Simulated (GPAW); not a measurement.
Runs of GPAW 26.7.0 on TiAl. It takes space group Pm-3m (No. 221, cubic). Conventional cell: a = 3.179 Å, b = 3.179 Å, c = 3.179 Å, α = 90.00°, β = 90.00°, γ = 90.00°. Ti (site symmetry m-3m) is surrounded by 8 Al at 2.75 Å. Al (site symmetry m-3m) is surrounded by 8 Ti at 2.75 Å. The cell comes from a database or a generator and needn't be the stable form of this composition.

```csv
task,level,potentials or basis,spin,U,cell,smearing,optimizer,fmax,max steps,convergence,U projector left unscaled,gap on the mesh (eV),pressure (GPa),relaxed volume (Å³/atom)
relaxation of cell and atoms,PBEsol+D3(BJ),"PAW data sets generated in the run's folder for this functional, pw",off,-,relaxed,fermi-dirac 0.05 eV,BFGS,0.02 eV/Å,60,density=1e-05 forces=0.0001,-,none,0.0,(a)
single point,PBEsol+D4+U,"PAW data sets generated in the run's folder for this functional, pw",off,Ti d U = 4.5 eV,as given,fermi-dirac 0.05 eV,-,-,-,-,-,none,-0.3,-
single point,LDA,"the program's PAW data sets (release 1.2.1) made for this functional, pw",off,-,as given,gaussian 0.1 eV,-,-,-,-,-,none,-5.9,-
band structure,BLYP+D3M(BJ)+U,"PAW data sets generated in the run's folder for this functional, pw","collinear, ferromagnetic start",Ti d U = 3 eV,as given,fermi-dirac 0.05 eV,-,-,-,-,no,-,(b),-
relaxation of cell and atoms,PBEsol+D3(BJ)+ATM,"PAW data sets generated in the run's folder for this functional, pw",off,-,relaxed,fermi-dirac 0.05 eV,BFGS,0.02 eV/Å,60,density=1e-05 forces=0.0001,-,none,0.0,15.20
```

Alike in all rows: k mesh 8 × 8 × 8; cutoff (eV) 600.

Task: Fill in the values left out.

Result: (a) 15.09; (b) -4.9.

Caveats: pairwise dispersion overbinds metals, which lowers pressure and volume (some runs); the real-space grid changes only in steps as the cell moves (some runs); the U is typed as a test and isn't derived for this compound (some runs); U without spin polarisation on a metal has little footing (some runs).

A k mesh can miss the band edges.

A gap of «none» marks a metal or a gap under the smearing width.

Not every run made on this cell is shown here.

Timing: 5 timed runs behind this (inputs of 2 atoms) took 12 to 71 s of wall time each (median 48 s), on one thread of Arm Neoverse V1 or Intel Xeon Platinum 8259CL (Skylake/Cascade Lake). For example: LDA single point, 12 s; PBEsol+D4+U single point, 17 s; PBEsol+D3(BJ) cell relaxation, 48 s. Each time covers all that its run computed. The hosts were shared with other jobs, which can slow a run.
